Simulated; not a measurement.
Ga₂O₃: opening a crack plane

Ga₂O₃, R-3c, a = 4.985 Å, c = 13.442 Å. This isn't the usual stable structure of the compound. The program: r2SCAN, PAW, 500 eV, Γ-centred 5×5×3 mesh on 20 atoms, Gaussian smearing 0.05 eV; no spin polarisation. One cut on (001) per cell of 20 atoms is opened rigidly by x, between planes of Ga and O that stand 0.82 Å apart; y is the energy per area (21.518 Å², 1 eV/Å² = 16.02 J/m²).

| x (Å) | y (J/m²) |
| --- | --- |
| 0.00 | 0.000 |
| 0.25 | 0.633 |
| 0.50 | 2.165 |
| 1.00 | ? |
| 1.50 | 8.421 |
| 2.00 | 9.255 |
| 3.00 | 9.799 |
| 4.50 | 10.031 |
| 6.00 | 10.113 |

Q: Fit the universal binding curve y = W[1 − (1 + x/l) e^(−x/l)] to the other rows, give the peak stress, and predict the missing value.

A: Least squares gives W = 10.1 J/m² and l = 0.510 Å. The stress dy/dx peaks at x = l with W/(e l) = 72.9 GPa, for rigid faces. At x = 1.00: x/l = 1.961, y = 5.891 J/m². The run gave 5.959 J/m², so the fit is 0.068 J/m² too low, within the rms miss on the fitted rows (0.256 J/m²). Note that the gap is closed there and open in the run one row up.

Cost: 10 runs of about 13 core-minutes in all, on AMD EPYC 9R45 (Zen 5) (shared hosts).